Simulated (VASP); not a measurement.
## HgTe: equation of state with PBE

The system is HgTe.

```
CELL_PARAMETERS angstrom
0.00000 3.18000 3.18000
3.18000 0.00000 3.18000
3.18000 3.18000 0.00000
ATOMIC_POSITIONS crystal
Hg 0.00000 0.00000 0.00000
Te 0.50000 0.50000 0.50000
```

Measurements of this composition are mostly on another form, of space group No. 216.

- Program: VASP 6.6.1
- Task: equation of state
- Functional: PBE
- Potentials or basis: VASP PAW PBE potentials, release 64 (Hg, Te)
- Cutoff: 520 eV
- k mesh: 7 × 7 × 7
- Occupations: fermi-dirac, width 0.05 eV
- Spin: no spin polarisation
- Further INCAR settings: ALGO = Normal; EDIFF = 1e-07; NBANDS = 16

```
Equilibrium volume : 29.00 Å³/atom (rough: see the caveat)
Bulk modulus       : 47 GPa (rough)
```

Energy against volume, from the lowest point:
```
volume (Å³/atom)  energy (meV/atom)
          30.228               0.00
          30.871               8.45
          31.514              19.63
          32.157              33.13
          32.801              48.66
          33.444              65.88
          34.087              84.57
```

All runs of the series together: 2.4 min on 1 thread of Intel(R) Xeon(R) Platinum 8488C (Sapphire Rapids) (shared host).

Caveat: the minimum lies near or beyond the end of the volumes run. The run has no spin-orbit coupling, so splittings on Hg, Te are missing.
